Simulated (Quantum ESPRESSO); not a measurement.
Crystal: LaSb.

```
La Sb
1.0
     4.17050    0.00000    0.00000
     0.00000    4.17050    0.00000
     0.00000    0.00000    3.50371
La Sb
1 1
Direct
  0.00000 0.00000 0.00000
  0.50000 0.50000 0.50000
```

The cell comes from a database or a generator and needn't be the stable form of this composition.

* Program: Quantum ESPRESSO 7.5
* Task: single point
* Functional: PBE
* Potentials or basis: SSSP 1.3 efficiency PBE
* Cutoff: 748 eV
* Density cutoff: 5987 eV
* k mesh: 7 × 7 × 8
* Occupations: fermi-dirac, width 0.05 eV
* Spin: no spin polarisation

On this cell: pressure 0.0 GPa; largest force under 0.003 eV/Å; band gap on the k mesh none (metal or under the smearing width).

The same run follows on a disturbed copy (atoms moved at random, drawn with an rms of 0.05 Å):

```
La Sb
1.0
     4.17050    0.00000    0.00000
     0.00000    4.17050    0.00000
     0.00000    0.00000    3.50371
La Sb
1 1
Cartesian
  -0.0183 -0.0379 -0.0055
  2.1278 2.0903 1.7569
```

Problem. What does the disturbed cell give?

Solution. The energy (extrapolated to zero smearing) moves by +4.4 meV/atom; pressure 0.1 GPa; largest force 0.240 eV/Å; band gap on the k mesh none (metal or under the smearing width).

Forces on the atoms (eV/Å):
```
La   0.195  0.139  0.007
Sb  -0.195 -0.139 -0.007
```

Stress tensor (GPa, compression positive):
```
 0.24  0.13  0.01
 0.13  0.27  0.01
 0.01  0.01 -0.14
```

Run times: of two timed runs behind this (PBE single point; inputs of 2 atoms), the shorter took 55 s of wall time and the longer 2.4 min, on one thread of Intel Xeon 6975P-C (Granite Rapids). Launch command: `OMP_NUM_THREADS=1 pw.x -in pw.in > pw.out`. The hosts were shared with other jobs.
